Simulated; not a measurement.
# Pt (Fm-3m): notebook, part 2 of 2

Earlier steps stand in the parts before.

## Step 6: Single point, r2SCAN, 14.78 Å³/atom (volume scaled by 0.98)

The input, input.yaml:

```yaml
crystal:
  lattice:
    - [0.0, 1.9477392008, 1.9477392008]
    - [1.9477392008, 0.0, 1.9477392008]
    - [1.9477392008, 1.9477392008, 0.0]
  atoms:
    - { symbol: Pt, position: [0.0, 0.0, 0.0] }
hamiltonian:
  xc: r2scan
  pseudopotentials: { kind: paw }
kpoints:
  mp_grid: { grid: [12, 12, 12] }
scf:
  occupations: { method: fermi_dirac, width: 0.05 }
output:
  forces: true
  stress: true
  eigenvalues: true
  write_density: true
  write_potential: true
  elf: true
  volumetric_format: npy
```

Potentials or basis: built-in PAW.

On the command line:

```sh
$ dft run input.yaml --threads 2 --pin off --max-ram 5120MiB --backend cpu --events-out ev --progress --plain --runs-dir out
```

Wall time 1.3 s (2 threads of Arm Neoverse V2, shared host); peak memory 0.33 GiB.

It converged, with:

```yaml
Free_energy: -12536.7822 eV
Pressure: 10.4 GPa
Band_gap_on_the_k_mesh: none (metal or under the smearing width)
```

Caveat: the PAW data sets come from PBE, with cores solved anew for the run's functional, which leaves a small shift of forces and pressure.

## Step 7: Single point, r2SCAN, 15.08 Å³/atom

Edit input.yaml of step 6 so:

```diff
@@ -2,5 +2,5 @@
   lattice:
-    - [0.0, 1.9477392008, 1.9477392008]
-    - [1.9477392008, 0.0, 1.9477392008]
-    - [1.9477392008, 1.9477392008, 0.0]
+    - [0.0, 1.9609, 1.9609]
+    - [1.9609, 0.0, 1.9609]
+    - [1.9609, 1.9609, 0.0]
   atoms:
```

On the command line:

```sh
$ dft run input.yaml --threads 2 --pin off --max-ram 5120MiB --backend cpu --events-out ev --progress --plain --runs-dir out
```

It took 1.4 s on 2 threads of Arm Neoverse V2, shared host; peak memory 0.33 GiB.

Results (log left out):

| Item | Value |
| --- | --- |
| Free energy | -12536.7957 eV |
| Pressure | 4.1 GPa |
| Band gap on the k mesh | none (metal or under the smearing width) |

Caveat: the PAW data sets come from PBE, with cores solved anew for the run's functional, which leaves a small shift of forces and pressure.

## Step 8: Single point, r2SCAN, 15.38 Å³/atom (volume scaled by 1.02)

The input, input.yaml:

```yaml
crystal:
  lattice:
    - [0.0, 1.9738864712, 1.9738864712]
    - [1.9738864712, 0.0, 1.9738864712]
    - [1.9738864712, 1.9738864712, 0.0]
  atoms:
    - { symbol: Pt, position: [0.0, 0.0, 0.0] }
hamiltonian:
  xc: r2scan
  pseudopotentials: { kind: paw }
kpoints:
  mp_grid: { grid: [12, 12, 12] }
scf:
  occupations: { method: fermi_dirac, width: 0.05 }
output:
  forces: true
  stress: true
  eigenvalues: true
```

On the command line:

```sh
$ dft run input.yaml --threads 2 --pin off --max-ram 5120MiB --backend cpu --events-out ev --progress --plain --runs-dir out
```

Wall time 1.1 s (2 threads of Arm Neoverse V2, shared host); peak memory 0.32 GiB.

Results (log left out):

| Quantity | Value |
| --- | --- |
| Free energy | -12536.7982 eV |
| Pressure | -1.4 GPa |
| Band gap on the k mesh | none (metal or under the smearing width) |

Caveat: the PAW data sets come from PBE, with cores solved anew for the run's functional, which leaves a small shift of forces and pressure.

## Step 9: Single point, r2SCAN, 15.68 Å³/atom (volume scaled by 1.04)

Edit input.yaml of step 8 so:

```diff
@@ -2,5 +2,5 @@
   lattice:
-    - [0.0, 1.9738864712, 1.9738864712]
-    - [1.9738864712, 0.0, 1.9738864712]
-    - [1.9738864712, 1.9738864712, 0.0]
+    - [0.0, 1.986704275, 1.986704275]
+    - [1.986704275, 0.0, 1.986704275]
+    - [1.986704275, 1.986704275, 0.0]
   atoms:
```

Potentials or basis: built-in PAW.

On the command line:

```sh
$ dft run input.yaml --threads 2 --pin off --max-ram 5120MiB --backend cpu --events-out ev --progress --plain --runs-dir out
```

Wall time 1.1 s (2 threads of Arm Neoverse V2, shared host); peak memory 0.32 GiB.

It converged, with:

- Free energy: -12536.7909 eV
- Pressure: -6.3 GPa
- Band gap on the k mesh: none (metal or under the smearing width)

Caveat: the PAW data sets come from PBE, with cores solved anew for the run's functional, which leaves a small shift of forces and pressure.

## Step 10: Single point, r2SCAN, 15.98 Å³/atom (volume scaled by 1.06)

Edit input.yaml of step 9 so:

```diff
@@ -2,5 +2,5 @@
   lattice:
-    - [0.0, 1.986704275, 1.986704275]
-    - [1.986704275, 0.0, 1.986704275]
-    - [1.986704275, 1.986704275, 0.0]
+    - [0.0, 1.9993587835, 1.9993587835]
+    - [1.9993587835, 0.0, 1.9993587835]
+    - [1.9993587835, 1.9993587835, 0.0]
   atoms:
```

On the command line:

```sh
$ dft run input.yaml --threads 2 --pin off --max-ram 5120MiB --backend cpu --events-out ev --progress --plain --runs-dir out
```

It took 1.1 s on 2 threads of Arm Neoverse V2, shared host; peak memory 0.33 GiB.

It converged, with:

```
Free energy            : -12536.7750 eV
Pressure               : -10.5 GPa
Band gap on the k mesh : none (metal or under the smearing width)
```

Caveat: the PAW data sets come from PBE, with cores solved anew for the run's functional, which leaves a small shift of forces and pressure.

## Step 11: Equation of state, r2SCAN

Potentials or basis: built-in PAW.

This step only gathers the single runs of the series.

What came out:

- Equilibrium volume: 15.30 Å³/atom
- Bulk modulus: 271 GPa
- Pressure derivative of the bulk modulus: 5.4

Energy against volume, from the lowest point:
```tsv
volume (Å³/atom)	energy (meV/atom)
14.175	82.38
14.477	42.07
14.778	15.98
15.080	2.46
15.381	0.00
15.683	7.30
15.985	23.16
```

Caveat: the PAW data sets were made with another functional, which shifts forces and pressure a little. Zero-point motion and thermal expansion aren't in these numbers.

## Step 12: Summary

| task | level | spin | cutoff (eV) | points for each segment of the path | gap on the mesh (eV) | pressure (GPa) |
| --- | --- | --- | --- | --- | --- | --- |
| band structure | PBEsol | SOC, no magnetisation | 420 | 14 | none | -0.4 |
| band structure | BLYP | off | 420 | 14 | none | 25.6 |
| equation of state | r2SCAN | off | 500 | - | - | - |

Alike in all rows: potentials or basis built-in PAW; cell as given; k mesh 12 × 12 × 12; smearing fermi-dirac 0.05 eV.

Caveats: the PAW data sets come from PBE, with cores solved anew for the run's functional, which leaves a small shift of forces and pressure (some runs); so large a pressure means that the cell lies far from this level's equilibrium, or that cutoff or potentials fall short (some runs); spin-orbit coupling is left out, which moves the levels of the heavy elements (some runs); the PAW data sets were made with another functional, which shifts forces and pressure a little (some runs).

Total energies depend on the potentials used, so only differences within one code and one set of settings carry meaning.
